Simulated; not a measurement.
Theory: DFT PBE, scalar-relativistic, plane waves, PAW, and for the lanthanide a 4f-in-core norm-conserving potential. Settings: cutoff 660 eV, Γ-centred meshes spaced at most about 0.3 Å⁻¹, and about 0.25 Å⁻¹ or finer for metals (2π included), Gaussian smearing. No spin polarisation.

These are static total energies at zero pressure.

Two forms of PrSi were relaxed alike.

A.

```
CELL_PARAMETERS angstrom
0.00000 3.03650 3.03650
3.03650 0.00000 3.03650
3.03650 3.03650 0.00000
ATOMIC_POSITIONS crystal
Pr 0.50000 0.50000 0.50000
Si 0.00000 0.00000 0.00000
```

B.

```
CELL_PARAMETERS angstrom
3.68269 0.00000 0.00000
0.00000 3.68269 0.00000
0.00000 0.00000 3.68269
ATOMIC_POSITIONS crystal
Pr 0.00000 0.00000 0.00000
Si 0.50000 0.50000 0.50000
```

Task: Which would you expect to be lower, and how large is the difference?

Result: A is lower, by 76 meV/atom. A has the rock salt type, space group Fm-3m (No. 225), 28.0 Å³/atom and no gap on its mesh; B has the caesium chloride type, space group Pm-3m (No. 221), 25.0 Å³/atom and no gap. Counting Si atoms around Pr (those within 1.25 times the shortest such distance or 1.15 times the sum of covalent radii, 1.27 where that leaves under three), A has Pr 6 and B has Pr 8. The lower one is the more open, so pressure narrows the difference. In A, Pr has 6 Si at 3.04 Å; Si has 6 Pr at 3.04 Å. In B, around Pr lie 8 Si at 3.19 Å and 6 Pr at 3.68 Å; Si has 8 Pr at 3.19 Å and 6 Si at 3.68 Å. Both come from invented guesses. The lowest form computed isn't among them: it has the FeB type, space group Pnma (No. 62), 24.7 Å³/atom, is reached from a Materials Project cell and lies 0.33 eV/atom below the best shown.

Cells relaxed within their symmetry can be saddle points. Some structure types and database cells were kept out of the candidates from the start, so a known form may be missing.

The lanthanide is trivalent by construction, without f bands, f moments or other valences.
